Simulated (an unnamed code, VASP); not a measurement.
**MgB2H8 in VASP and in the unnamed code**

```
Mg B H
1.0
    -4.12167    4.12167    5.02767
     4.12167   -4.12167    5.02767
     4.12167    4.12167   -5.02767
Mg B H
2 4 16
Direct
  0.25000 0.75000 0.50000
  0.00000 0.00000 0.00000
  0.61887 0.84946 0.76941
  0.08006 0.84946 0.23059
  0.15054 0.38113 0.23059
  0.15054 0.91994 0.76941
  0.47994 0.72859 0.75134
  0.97725 0.72859 0.24866
  0.27141 0.52006 0.24866
  0.27141 0.02275 0.75134
  0.27217 0.91496 0.35721
  0.55775 0.91496 0.64279
  0.08504 0.72783 0.64279
  0.08504 0.44225 0.35721
  0.71820 0.00218 0.96701
  0.03517 0.75119 0.03299
  0.03517 0.00218 0.28398
  0.71820 0.75119 0.71602
  0.24881 0.28180 0.28398
  0.99782 0.96483 0.71602
  0.24881 0.96483 0.96701
  0.99782 0.28180 0.03299
```

Alike in both runs: task electric field gradients; functional r2SCAN; k mesh 5 × 5 × 5; occupations fermi-dirac, width 0.02 eV; no spin polarisation.

|  | VASP | unnamed code |
| --- | --- | --- |
| version | VASP 6.6.1 | unnamed code |
| potentials or method | VASP PAW PBE potentials, release 64 (Mg, B, H) | plane-wave PAW, scalar-relativistic |
| plane-wave cutoff (eV) | 520 | 500 |
| valence electrons in the cell | 32 | 48 |

```tsv
	VASP	unnamed code	unnamed code less VASP
gap on the k mesh at the Fermi level (eV)	7.40	7.39	-0.006
pressure (GPa)	-0.9	-0.8	+0.13
rms of the force components (eV/Å)	0.059	0.069	+0.0098
Vzz of the field gradient on the site that differs most (V/Å²)	-4.8	-6.4	-1.60
```

Atom by atom the forces differ by 0.013 eV/Å (rms over components). With one functional, cell and mesh, what is left measures potentials, basis and numerics. The two sets of potentials don't hold the same shells in valence.

Caveats: the PAW data sets were made with another functional, which shifts forces and pressure a little (VASP); an odd mesh through Γ misses points on the zone boundary, where band edges often lie. r2SCAN opens gaps a little over a GGA but as a rule still falls short of measured ones.

Run times:

|  | VASP | unnamed code |
| --- | --- | --- |
| wall time | not given | 64 s |
| run on | 1 core | 1 thread |
| processor | Intel Xeon 6975P-C (Granite Rapids) | Arm Neoverse V2 |
| launch command | `mpirun -np 1 vasp_std > vasp.out` | `dft run input.yaml --threads 1 --pin off --max-ram 2560MiB --backend cpu --events-out ev --progress --plain --runs-dir out` |

Each run was timed once on a shared host, so it is rough. A time includes anything else that the run computed. The unnamed code was a development build. These times show the scale of the cost.
